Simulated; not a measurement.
A series in volume scale on BaHg

Free energy against uniform scaling of the volume at fixed shape and fractions; periodic cell, basis, potentials, k mesh and filling as listed. The results are calculated, by an electronic-structure code.

The cell before it is scaled or strained (space group Pm-3m, No. 221):
```
CELL_PARAMETERS angstrom
4.17880 0.00000 0.00000
0.00000 4.17880 0.00000
0.00000 0.00000 4.17880
ATOMIC_POSITIONS crystal
Ba 0.00000 0.00000 0.00000
Hg 0.50000 0.50000 0.50000
```

Settings of every row: functional PBE; dispersion none; potentials PAW; wave cutoff 500 eV; density cutoff 2000 eV; k mesh 6x6x6; k shift 0x0x0; occupations gaussian; smearing width 0.15 eV; spin none.

Limits: coarse k mesh, up to 40 meV an atom off; no spin-orbit coupling, which can matter with elements this heavy; the cell comes from a prototype or a list of computed structures and needn't be the stable phase.

```csv
row,volume scale,V (Å³/atom),energy above lowest point (meV/atom)
1,0.92,33.567,33.9
2,0.9467,34.541,17.6
3,0.9733,35.512,7
4,1,36.486,1.4
5,1.0267,37.46,0
6,1.0533,38.431,?
7,1.08,39.405,7.8
```

Question: what energy above lowest point should row 6 give?

Worked fit of energy above lowest point. Take u = (V_r/V)^(2/3) − 1 with V_r = 35.999 Å³ an atom, which is twice the finite (Eulerian) strain; such expansions in the strain, on which the Birch-Murnaghan equation of state is built, carry the rest volume and the bulk modulus. The shown rows have u = 0.04774, 0.02795, 0.00912, -0.00892, -0.02617, -0.05849. Least squares give energy above lowest point = 3.63 + 311.5 × u + 6662 × u² + 2026 × u³ meV/atom; a parabola predicts inner rows, each left out in turn, worse (root mean square 0.1 against 0.035 meV/atom). All shown rows lie on it to the printed digit. Its lowest point lies at u = -0.0236, or V = 37.31 Å³ an atom, and the curvature there gives the bulk modulus at fixed shape and fractions, B = (4/9)(1 + u)² E″(u)/V = 23.7 GPa. The withheld row has u = -0.04265, so the fit gives 3.63 + 311.5 × (-0.04265) + 6662 × (-0.04265)² + 2026 × (-0.04265)³ = 2.3 meV/atom.

The calculation gave 2.3 meV/atom. The fit meets it to the printed digit.

Cost: 7 timed runs behind this (inputs of 2 atoms) took 0.62 to 1 s of wall time each (median 0.88 s), on one thread (processor not recorded). The program was a development build.
